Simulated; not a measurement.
# LaGaO3 (R-3c): a single-point run

Aim: a sound single-point run of LaGaO3 (R-3c). The structure is shown as the input types it.

Computed with an electronic-structure code (DFT PBE, scalar-relativistic, plane waves, PAW, unless a step's input says otherwise).

1 further run of the same task is left out (it didn't finish).

## (1) The starting structure

Symmetry: R-3c, No. 167, trigonal system. The conventional cell has a = 5.595 Å, b = 5.595 Å, c = 13.461 Å, α = 90.00°, β = 90.00°, γ = 120.00°. Around La (site symmetry 32) lie 3 O at 2.41 Å. Ga (site symmetry -3) is surrounded by 6 O at 2.00 Å. O (site symmetry 2) is surrounded by 2 Ga at 2.00 Å and 1 La at 2.41 Å.

As a file:

```xyz
10
Lattice="2.7975 1.6151 4.4870 -2.7975 1.6151 4.4870 0.0000 -3.2302 4.4870" Properties=species:S:1:pos:R:3 pbc="T T T"
La    0.0000    0.0000    3.3653
La    0.0000    0.0000   10.0958
Ga    0.0000    0.0000    0.0000
Ga    0.0000    0.0000    6.7305
O     0.3851    1.6151    7.8523
O    -1.5913   -0.4740    7.8523
O     1.2062   -1.1411    7.8523
O    -0.3851   -1.6151    5.6088
O     1.5913    0.4740    5.6088
O    -1.2062    1.1411    5.6088
```

## (2) Running it

Contents of input.yaml:

```yaml
crystal:
  lattice:
    - [2.797457139016, 1.615112632274, 4.487022269794]
    - [-2.797457139016, 1.615112632274, 4.487022269794]
    - [0.0, -3.230225264498, 4.487022269812]
  atoms:
    - { symbol: La, position: [0.25, 0.25, 0.25] }
    - { symbol: La, position: [0.75, 0.75, 0.75] }
    - { symbol: Ga, position: [0.0, 0.0, 0.0] }
    - { symbol: Ga, position: [0.5, 0.5, 0.5] }
    - { symbol: O, position: [0.8188359656, 0.6811640344, 0.25] }
    - { symbol: O, position: [0.25, 0.8188359656, 0.6811640344] }
    - { symbol: O, position: [0.6811640344, 0.25, 0.8188359656] }
    - { symbol: O, position: [0.1811640344, 0.3188359656, 0.75] }
    - { symbol: O, position: [0.75, 0.1811640344, 0.3188359656] }
    - { symbol: O, position: [0.3188359656, 0.75, 0.1811640344] }
basis:
  ecutwfc: 420
  ecutrho_ratio: 0
kpoints:
  mp_grid: { grid: [6, 6, 6] }
hamiltonian:
  xc: pbe
scf:
  occupations: { method: gaussian, width: 0.05 }
  max_iter: 60
output:
  forces: true
  stress: true
```

On the command line:

```sh
dft run input.yaml --threads 4 --pin off --max-ram 8192MiB --backend cpu --events-out ev --progress --plain --runs-dir out
```

What it wrote:

```text
Error: invalid value for `basis.ecutrho_ratio`: must be in [1, 1024]; got 0
```

It took 0.07 s on 4 threads of Arm Neoverse V1, shared host; peak memory 0.079 GiB.

## (3) What went wrong

The program refused the input before any cycle. It says: «invalid value for `basis.ecutrho_ratio`: must be in [1, 1024]; got 0»

The suspect setting: basis.ecutrho_ratio is 0. The number typed is not permitted for that setting.

Remedy: set basis.ecutrho_ratio to 4.

## (4) The mended run

Other changes include scf.max_iter, kpoints.band_path, scf.n_extra_bands, output requests.

Changes to input.yaml since step 2:

```diff
@@ -2,5 +2,5 @@
   lattice:
-    - [2.797457139016, 1.615112632274, 4.487022269794]
-    - [-2.797457139016, 1.615112632274, 4.487022269794]
-    - [0.0, -3.230225264498, 4.487022269812]
+    - [2.797457139, 1.6151126323, 4.4870222698]
+    - [-2.797457139, 1.6151126323, 4.4870222698]
+    - [0.0, -3.2302252645, 4.4870222698]
   atoms:
@@ -18,5 +18,11 @@
   ecutwfc: 420
-  ecutrho_ratio: 0
+  ecutrho_ratio: 4
 kpoints:
   mp_grid: { grid: [6, 6, 6] }
+  band_path:
+    path:
+      - [[0.0, 0.0, 0.0], [0.5, 0.5, 0.5], [0.74695637, 0.25304363, 0.5]]
+      - [[0.5, -0.25304363, 0.25304363], [0.5, 0.0, 0.0], [0.0, 0.0, 0.0], [0.37652181, -0.37652181, 0.0]]
+      - [[0.62347819, 0.0, 0.37652181], [0.5, 0.0, 0.5], [0.0, 0.0, 0.0]]
+    npoints: 10
 hamiltonian:
@@ -25,3 +31,3 @@
   occupations: { method: gaussian, width: 0.05 }
-  max_iter: 60
+  n_extra_bands: 33
 output:
@@ -29 +35,10 @@
   stress: true
+  eigenvalues: true
+  populations: true
+  hubbard: { sites: [{ species: La, l: f }] }
+  dos: { projected: true, de: 0.02, nscf_kmesh: { grid: [9, 9, 9] } }
+  bader: false
+  write_density: true
+  write_potential: true
+  elf: true
+  volumetric_format: npy
```

On the command line:

```sh
dft run input.yaml --threads 4 --pin off --max-ram 8192MiB --backend cpu --events-out ev --progress --plain --runs-dir out
```

From the output:

```text
[...]
Basis set: ecut = 420 eV, 2391 PW (Γ), exchange–correlation on 80×80×80 points (8 copies of the dense FFT grid, shifted against one another)
[...]
k-points: 32 of 216
[...]
SCF iter   1: F=—  HF=-23482.465178 eV  |F-HF|=—  |Δ(HF+E_count)|=         —  Δρ=2.48e-3  dr2=3.03e-3  ethr=1.77e-3  ⟨swp⟩=5.0  Hψ=9353  notcnv=0  defer=159
preconditioner: auto → Resta (q_TF=auto, 2.565 Å⁻¹)  ε∞=4.3  [insulator: Δε(μ)=3.347 eV  Ē_g=16.890 eV  σ=0.050 eV  W_gap=1.00  n_scr=26 (ndim 8)  ℏωp=30.9 eV  f_vac=0.000  D(μ)=0.00/eV (n_scr^D=0)  ε∞_Penn≈4.3]
SCF iter   2: F=—  HF=-23482.467008 eV  |F-HF|=—  |Δ(HF+E_count)|=   1.83e-3  Δρ=1.27e-3  dr2=7.15e-4  ethr=3.61e-6  ⟨swp⟩=2.0  Hψ=2923  notcnv=0  defer=346
[...]
SCF iter   5: F=—  HF=-23482.467875 eV  |F-HF|=—  |Δ(HF+E_count)|=   9.82e-7  Δρ=1.81e-5  dr2=2.22e-7  ethr=3.10e-9  ⟨swp⟩=2.0  Hψ=2711  notcnv=0  defer=346
SCF iter   6: F=-23482.467876 eV  HF=-23482.467876 eV  |F-HF|=9.24e-9  |Δ(HF+E_count)|=   2.98e-7  Δρ=3.26e-6  dr2=8.96e-9  ethr=1.19e-10  ⟨swp⟩=12.6  Hψ=15191  notcnv=0
[...]
SCF converged after 6 iterations
Free energy (F): -23482.467876 eV
[...]
E sigma→0 (E₀):  -23482.467876 eV
Fermi energy:    12.418371 eV
[...]
  P = ⅓ Tr σ = 0.0041 GPa (0.041 kbar)
[...]
```

Run time: 23 s. Hardware: 4 threads of Arm Neoverse V1, shared host; peak memory 0.82 GiB.

The maps below are laid out on this run's own conventional cell (a, b, c = 5.595, 5.595, 13.461 Å).

Density in a lattice plane of the grid's cell (edges 5.59 and 13.46 Å, at 0.000 of the third edge), which holds La and Ga and O.

Ten even steps from '0' (0.05 e/Å³) to '9' (53.16 e/Å³):
```
0000000000
0000000000
0000000000
0000000000
0000100000
0000000000
0000000000
0000000000
0000000000
9000000000
0000000000
0000000000
0000000000
0000000000
0000001000
0000000000
0000000000
0000000000
0000000000
9000000000
```
Columns run along the first of these edges and rows up along the second, over one cell in 10 and 20 even steps from the bottom left corner. Atoms in the plane (fractional): La at (1.00, 0.25), La at (1.00, 0.75), Ga at (0.00, 0.00), Ga at (1.00, 0.50), O at (0.57, 0.25), O at (0.43, 0.75).

ELF in the same plane.

Values, 12 rows by 6 columns:
```
0.12 0.23 0.12 0.10 0.83 0.69
0.60 0.09 0.19 0.23 0.19 0.12
0.02 0.71 0.82 0.73 0.14 0.86
0.60 0.09 0.19 0.23 0.19 0.12
0.12 0.23 0.12 0.10 0.83 0.69
0.38 0.15 0.16 0.03 0.16 0.15
0.12 0.69 0.83 0.10 0.12 0.23
0.60 0.12 0.19 0.23 0.19 0.09
0.02 0.86 0.14 0.73 0.82 0.71
0.60 0.12 0.19 0.23 0.19 0.09
0.12 0.69 0.83 0.10 0.12 0.23
0.38 0.15 0.16 0.03 0.16 0.15
```
Columns run along the first of these edges and rows up along the second, over one cell in 6 and 12 even steps from the bottom left corner. Atoms in the plane (fractional): La at (1.00, 0.25), La at (1.00, 0.75), Ga at (0.00, 0.00), Ga at (1.00, 0.50), O at (0.57, 0.25), O at (0.43, 0.75).

Both are smooth fields of the valence electrons: close to the nuclei they are not physical.

The highest ELF values outside the cores: 0.84 in the shell around O, 0.6 Å from O.

## (5) Summary of results

| quantity | value |
| --- | --- |
| first try | refused |
| cause | value out of range |
| second try | converged, 6 SCF cycles |
| energy (zero set by the potentials) | -23482.4679 eV |
| pressure | 0.00 GPa |
| gap on the mesh | 3.36 eV |
| largest force | 0.000 eV/Å |

What this shows: With the input mended the run converges in 6 SCF cycles. The gap of the reference lacks spin-orbit coupling, though the cell holds La.
